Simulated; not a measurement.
# Turning moments in MnRh (P4/mmm)

Geometry: a structure as deposited in COD, repeated to hold the magnetic orders; nothing is relaxed.

Settings: PBE, 9×9×9 k mesh, Fermi–Dirac smearing of 0.05 eV. PAW means the program on its default frozen-core files. Site moments are integrated in spheres about the atoms.

The first input and its command:

```yaml
crystal:
  lattice:
    - [2.7789296501, -2.7789296501, 0.0]
    - [2.7789296501, 2.7789296501, 0.0]
    - [2.7789296501, 0.0, 3.56]
  atoms:
    - { symbol: Mn, position: [0.0, 0.0, 0.0], spin: 3.2, spin_axis: [0.0, 0.0, 1.0] }
    - { symbol: Mn, position: [0.5, 0.5, 0.0], spin: 3.2, spin_axis: [0.0, 0.0, 1.0] }
    - { symbol: Rh, position: [0.75, 0.25, 0.5] }
    - { symbol: Rh, position: [0.25, 0.75, 0.5] }
magnetization:
  noncollinear: true
kpoints:
  mp_grid: { grid: [9, 9, 9] }
scf:
  occupations: { method: fermi_dirac, width: 0.05 }
  lower_state_search: "off"
hamiltonian:
  xc: pbe
  pseudopotentials: { kind: paw }
output:
  eigenvalues: false
  write_density: true
  write_potential: true
  elf: true
  volumetric_format: npy
```

Command: `dft run input.yaml --threads 2 --pin off --max-ram 6144MiB --backend cpu --events-out ev --progress --plain --runs-dir out`

The input for «Mn2 tilted by 135° from z and held» by PAW differs from it in these lines, output keys apart:

```diff
-    - { symbol: Mn, position: [0.5, 0.5, 0.0], spin: 3.2, spin_axis: [0.0, 0.0, 1.0] }
+    - { symbol: Mn, position: [0.5, 0.5, 0.0], spin: 3.2, spin_axis: [0.70710678, 0.0, -0.70710678] }
+  spin_locking: { lock_directions: true }
+  max_iter: 150
```

The runs use spinors without spin–orbit coupling. In the held states a penalty keeps the direction of every atom that starts with a moment, the untilted ones along z, with sizes free, and the energy is taken at the target. Energies count from the run that starts parallel.

```tsv
state	ΔF PAW (meV/atom)	largest moment, PAW (μB)	size of M, PAW (μB/cell)	directions kept
parallel moments on spinors	0.0	?	6.76	yes
Mn2 tilted by 45° from z and held	-22.3	3.15	6.07	yes
Mn2 tilted by 90° from z and held	?	3.10	4.53	yes
Mn2 tilted by 135° from z and held	-79.2	3.13	2.49	yes
start Mn1↑ Mn2↓ on spinors	-84.0	3.12	0.00	yes
```

Task: What belongs in the row "Mn2 tilted by 90° from z and held", column "ΔF PAW (meV/atom)"?

Result: -60.1.

Task: What belongs in the row "parallel moments on spinors", column "largest moment, PAW (μB)"?

Result: 3.22.

Task: Fit ΔF(θ) = A(1 − cos θ) + B sin²θ to the PAW points, the reversed state at 180° included. How well does a Heisenberg model do?

Result: A = -41.6 and B = -18.4 meV/atom, with a worst miss of 1.1 meV/atom. B isn't small beside A, so the turn needs more than bilinear exchange between fixed moments (biquadratic terms or changing moment sizes).

For the state «Mn2 tilted by 90° from z and held», by PAW: Site moments (μB): Mn1 (0.00, 0.00, 3.10); Mn2 (3.10, 0.00, 0.00); Rh3 (0.02, 0.00, 0.02); Rh4 (0.02, 0.00, 0.02). Cell moment 4.53 μB.

The runs typed with the search for lower states off end where their start leads. None of this fixes the real material's magnetic order: only patterns that fit the cell were computed, at zero temperature, with a functional that can overstate moments.

Run times: 5 timed runs behind this (inputs of 4 atoms) needed 38 to 73 s of wall time each (median 51 s), on 2 threads of Arm Neoverse V2. The hosts were shared, and the program was a development build.
